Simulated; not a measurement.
AlAs:

```
As Al
1.0
     0.00000    2.83040    2.83040
     2.83040    0.00000    2.83040
     2.83040    2.83040    0.00000
As Al
1 1
Direct
  0.75000 0.75000 0.75000
  0.00000 0.00000 0.00000
```

Program: an electronic-structure code. Alike in all runs: potentials or basis built-in PAW; cell as given.

Question: Order these runs on this cell by their band gap on the k mesh, lowest first.
A. level PBE; spin off; k mesh 5 × 5 × 5; cutoff (eV) 420; smearing fermi-dirac 0.05 eV
B. level LDA; spin SOC, no magnetisation; k mesh 8 × 8 × 8; cutoff (eV) 420; smearing fermi-dirac 0.05 eV; points for each segment of the path 14
C. level r2SCAN; spin off; k mesh 8 × 8 × 8; cutoff (eV) 500; smearing fixed

Answer: B (1.25 eV), A (1.65 eV), C (1.80 eV).

Caveats: odd divisions of the mesh miss points on the zone boundary, where band edges often lie, so the gap on the mesh can be too wide (some runs).

A k mesh can miss the band edges, odd and even meshes differently.

Time and hardware: 3 timed runs behind this (inputs of 2 atoms) needed 0.43 to 42 s of wall time each, on 2 threads of Arm Neoverse V2. The hosts were shared with other jobs. The program was a development build.
